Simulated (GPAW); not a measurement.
Here is a GPAW 26.7.0 calculation.

File run.py:

```python
from ase.dft.bandgap import bandgap
from ase.io import write
from ase.spacegroup import crystal
from ase.parallel import parprint
from gpaw import GPAW, PW

# P 4c
# Al 4a
atoms = crystal(['P', 'Al'],
                basis=[[0.25, 0.25, 0.25],
                       [0.0, 0.0, 0.0]],
                spacegroup=216, setting=1,  # F-43m
                cellpar=[5.451, 5.451, 5.451, 90.0, 90.0, 90.0],
                primitive_cell=True)

calc = GPAW(mode=PW(450),
            xc='HSE06',
            kpts={'size': (5, 5, 5), 'gamma': True},
            occupations={'name': 'fermi-dirac', 'width': 0.05},
            nbands=9,
            convergence={'density': 1e-05, 'energy': 1e-05},
            maxiter=60,
            txt='gpaw.txt')
atoms.calc = calc
energy = atoms.get_potential_energy()
forces = atoms.get_forces()
calc.write('gs.gpw')
write('result.traj', atoms)
parprint(f'Energy: {energy:.6f} eV')
parprint('Forces (eV/A):')
parprint(forces.round(4))
parprint('Fermi level:', round(calc.get_fermi_level(), 4), 'eV')
parprint(f'Gap: {bandgap(calc)[0]:.4f} eV, direct: {bandgap(calc, direct=True)[0]:.4f} eV')
```

Potentials or basis: GPAW PAW data sets (gpaw-data 1.2.1), pw.

Command:

```bash
$ OMP_NUM_THREADS=1 mpirun -n 4 gpaw python run.py
```

Problem. Predict the band gap on the k mesh.

Solution. 2.57 eV, indirect (least direct gap 4.28 eV).

Caveat: the k mesh is coarse; the PAW data sets were made with another functional, which shifts forces and pressure a little; an odd mesh through Γ misses points on the zone boundary, where band edges often lie.

The gap isn't set beside the measured one, since this odd mesh misses points on the zone boundary.

Time and hardware: the HSE06 single point behind this (2 atoms in its input) took 3 min (wall time) on 4 MPI ranks of Arm Neoverse V2. The host was shared with other jobs, which can slow a run.
